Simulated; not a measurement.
# K3LaP2S8, one structure, two calculations

Cell: a Materials Project structure (computed, not necessarily an observed phase), taken as it stands.

```cif
data_K3LaP2S8
_symmetry_space_group_name_H-M 'P2_1/c'
_symmetry_Int_Tables_number 14
_cell_length_a 9.2925
_cell_length_b 17.3806
_cell_length_c 9.7112
_cell_angle_alpha 90.000
_cell_angle_beta 90.595
_cell_angle_gamma 90.000
loop_
_atom_site_label
_atom_site_type_symbol
_atom_site_symmetry_multiplicity
_atom_site_Wyckoff_symbol
_atom_site_fract_x
_atom_site_fract_y
_atom_site_fract_z
K1 K 4 e 0.2687 0.5284 0.9881
K5 K 4 e 0.3787 0.7860 0.8719
K9 K 4 e 0.1288 0.2923 0.1179
La La 4 e 0.2272 0.4868 0.5273
P17 P 4 e 0.9960 0.3987 0.7429
P21 P 4 e 0.5239 0.5990 0.7194
S25 S 4 e 0.3354 0.3441 0.4068
S29 S 4 e 0.5633 0.6252 0.9192
S33 S 4 e 0.9637 0.1247 0.0354
S37 S 4 e 0.0486 0.0152 0.7488
S41 S 4 e 0.5383 0.0185 0.1805
S45 S 4 e 0.3162 0.8699 0.1687
S49 S 4 e 0.2124 0.1151 0.2762
S53 S 4 e 0.8791 0.1718 0.3632
```

One atom of each set is listed.

First run. Level of theory: DFT, PBE, plane waves and PAW, scalar-relativistic, 420 eV cutoff, Γ-centred 3×2×3 k-points, Fermi–Dirac smearing 0.02 eV.

| site | V_zz (10²¹ V/m²) | η |
| --- | --- | --- |
| K1 | -1.05 | 0.32 |
| K5 | 1.95 | 0.13 |
| K9 | 1.42 | 0.85 |
| La | -7.32 | 0.39 |
| P17 | -1.37 | 0.71 |
| P21 | -1.46 | 0.89 |
| S25 | 17.99 | 0.11 |
| S29 | 19.19 | 0.07 |
| S33 | 16.08 | 0.11 |
| S37 | 17.17 | 0.08 |
| S41 | 17.36 | 0.17 |
| S45 | 17.65 | 0.10 |
| S49 | 17.42 | 0.19 |
| S53 | 19.21 | 0.05 |

Second run. The same atoms and settings, except that the functional is r2SCAN and the cutoff is 500 eV.

Q: What does the second run give?

A: 

```csv
site,V_zz,η,change of V_zz
K1,-1.17,0.32,-0.12
K5,2.04,0.17,+0.09
K9,1.49,0.88,+0.07
La,-7.49,0.40,-0.17
P17,-1.51,0.71,-0.14
P21,-1.55,0.91,-0.09
S25,18.16,0.11,+0.17
S29,19.41,0.07,+0.22
S33,16.40,0.10,+0.32
S37,17.43,0.07,+0.26
S41,17.60,0.16,+0.24
S45,17.83,0.09,+0.18
S49,17.68,0.18,+0.26
S53,19.34,0.05,+0.13
```

The largest change of V_zz is on S33, from 16.08 to 16.40. In per cent, |V_zz| changes by +4 to +11 on K, +2 on La, +6 to +10 on P, +1 to +2 on S (all sites that start above 0.5).

Without spin–orbit coupling (the program notes it for La) the gradients can shift by some per cent, and by up to a factor of two, as the program warns.

Cost: of two timed runs behind this (inputs of 56 atoms), the shorter took 2 min of wall time and the longer 3.6 min, on 4 threads of Intel Xeon Platinum 8259CL (Skylake/Cascade Lake). Launch command: `dft run input.yaml --threads 4 --pin off --max-ram 8192MiB --backend cpu --events-out ev --progress --plain --runs-dir out`. The hosts were shared, so the times are rough. The program was a development build.
